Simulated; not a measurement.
# MgRh under changes of volume

One of the cells (14.884 Å³/atom); the others are scaled copies at fixed shape and fractional positions:

```xyz
2
Lattice="3.0992 0.0000 0.0000 0.0000 3.0992 0.0000 0.0000 0.0000 3.0992" Properties=species:S:1:pos:R:3 pbc="T T T"
Rh    1.5496    1.5496    1.5496
Mg    0.0000    0.0000    0.0000
```

- Program: an electronic-structure code
- Functional: PBE
- Potentials or basis: built-in PAW
- Cutoff: 420 eV (not typed: the program's choice for these potentials)
- k mesh: 9 × 9 × 9
- Occupations: fermi-dirac, width 0.05 eV
- Spin: no spin polarisation

```csv
volume (Å³/atom),energy over the lowest point (meV/atom),pressure (GPa)
13.991,40.70,11.6
14.289,22.29,8.3
14.586,9.77,5.3
14.884,2.52,2.6
15.182,0.00,0.2
15.479,1.73,-2.0
15.777,?,?
```

Question: What does the run at 15.777 Å³/atom give?

Answer: Energy over the lowest point 7.28 meV/atom; pressure -3.9 GPa.

Worked out: A Birch-Murnaghan fit of order 3 (a polynomial in V^(-2/3)) to the other rows has its minimum at 15.20 Å³/atom with B0 = V·E''(V) = 116 GPa and B' = 4.5. It gives 7.30 meV/atom at 15.777 Å³/atom, against the run's 7.28, and -dE/dV = -4.0 GPa, against -3.9.

Energies are extrapolated to zero smearing.

Cost: 7 timed runs behind this (PBE single point; inputs of 2 atoms) took 0.72 to 0.95 s of wall time each (median 0.73 s), on 2 threads of Arm Neoverse V1. Launch command: `dft run input.yaml --threads 2 --pin off --max-ram 5120MiB --backend cpu --events-out ev --progress --plain --runs-dir out`. The hosts were shared, so the times are rough. The program was a development build.
